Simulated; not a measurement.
H2O on a (001) slab of WS$_{2}$ (R3m (No. 160)), 3 planes, outer planes S (top) and S (bottom), 1 a cell of 34.5 Å², relaxed and still whole (its atoms last):

```xyz
15
Lattice="6.3144 0.0000 0.0000 -3.1572 5.4684 0.0000 0.0000 0.0000 22.3353" Properties=species:S:1:pos:R:3 pbc="T T T"
S     3.1572    1.8228    8.0000
S     1.5786    4.5570    8.0000
S     0.0000    1.8228    8.0000
S    -1.5786    4.5570    8.0000
W     1.5774    0.9140    9.5779
W     0.0023    3.6432    9.5736
W     4.7368    0.9118    9.5792
W     3.1551    3.6448    9.5772
S     3.1572    1.8228   11.1561
S     1.5758    4.5557   11.1538
S    -0.0003    1.8258   11.1555
S    -1.5748    4.5545   11.1467
O     0.1292    0.0310   14.0635
H     0.7489   -0.4988   13.5336
H    -0.5104   -0.6192   14.3950
```

Computed with an electronic-structure code, DFT PBE+D3(BJ), scalar-relativistic, plane waves, PAW. Plane waves to 420 eV, a k mesh through Γ of 3×3×1 on the computed 15-atom cell and Gaussian smearing (0.05 eV); no spin polarisation. A dipole correction removes the field between periodic images along c.

It binds with 0.17 eV a molecule against the clean slab and the free molecule (no zero-point or thermal terms); its shortest contact is H–S 2.56 Å. Take first-order desorption with no barrier to adsorption, no reaction on the face and an assumed prefactor of 10^13 s⁻¹.

Question: How long does a molecule stay at 573 K?

Answer: τ = ν⁻¹·exp(E/k_BT) with k_BT = 0.0494 eV: E/k_BT = 3.4, so τ ≈ 3×10^-12 s. At about one hit a site a second (10⁻⁶ mbar) the coverage is near τ × 1 s⁻¹, so a layer needs more than atmospheric pressure.

Question: Where does its peak lie in a desorption experiment heated at 5 K/s?

Answer: The peak obeys E/(k_B·T_p²) = (ν/β)·exp(−E/k_BT_p). Solving gives T_p ≈ 68 K (E/k_BT_p = 29.2). An error of 0.1 eV in E moves it by about 40 K, and larger molecules have larger prefactors, which lowers it.

Question: Is this physisorption or chemisorption?

Answer: The tightest contact, H–S 2.56 Å, is 1.88 times the sum of covalent radii, and deformation and lateral interaction add up to -0.02 eV; under 0.01 e cross the plane between them. This is physisorption.

The reference crystal is a form of WS2, which isn't its usual structure.

Wall-clock times, where recorded: PBE+D3(BJ) single point (3 runs, 3 to 15 atoms), 3 to 21 s each on 2 threads; PBE+D3(BJ) cell relaxation (3 atoms), 29 s on one thread; PBE+D3(BJ) relaxation (5 runs, 3 to 15 atoms), 19 s to 8.1 min each on 1 to 2 threads. They ran on AMD EPYC 9R45 (Zen 5) or Arm Neoverse V1 (where recorded). Launch command of the longest: `dft run input.yaml --threads 2 --pin off --max-ram 5120MiB --backend cpu --events-out ev --progress --plain --runs-dir out`. This isn't a like-for-like benchmark. Some hosts were shared with other jobs. The program was a development build.
